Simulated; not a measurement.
A plane-wave DFT run (scalar-relativistic PAW potentials unless the input names others): input and command.

```yaml
crystal:
  lattice:
    - [5.0454504336, 0.0, 0.0]
    - [0.0, 5.0454504336, 0.0]
    - [0.0, 0.0, 5.0454504336]
  atoms:
    - { symbol: Sr, position: [0.0, 0.5, 0.5] }
    - { symbol: Sr, position: [0.5, 0.5, 0.0] }
    - { symbol: Sr, position: [0.5, 0.0, 0.5] }
    - { symbol: Sb, position: [0.0, 0.0, 0.0] }
    - { symbol: "N", position: [0.5, 0.5, 0.5] }
basis:
  ecutwfc: 420
kpoints:
  mp_grid: { grid: [8, 8, 8] }
hamiltonian:
  xc: pbe
scf:
  occupations: { method: fermi_dirac, width: 0.3 }
  n_extra_bands: 0
  max_iter: 60
output:
  forces: true
  eigenvalues: true
  stress: true
```

```bash
dft run input.yaml --threads 1 --pin off --max-ram 2560MiB --backend cpu --events-out ev --progress --plain --runs-dir out
```

**Question.** What is wrong with this input?

**Answer.** The program refuses it, because of too few bands (scf.n_extra_bands: not typed → 0). Also changed, but not at fault: scf.occupations: {"method": "gaussian", "width": 0.01} → {"method": "fermi_dirac", "width": 0.3}. With the sound run's settings it is accepted.

Abridged log:
```
Error: inconsistent input (scf.n_extra_bands, scf.occupations.method): n_bands = 25 leaves no empty band above the 25 bands per channel that the deck's 50 electrons occupy, and the occupations search for the Fermi level (a smearing at a finite width, or tetrahedra): a level found among occupied bands alone can fill a metal as an insulator; raise scf.n_extra_bands until at least 26 bands are solved (omitted, it auto-derives to 33) (see scf.n_extra_bands in the input reference)
```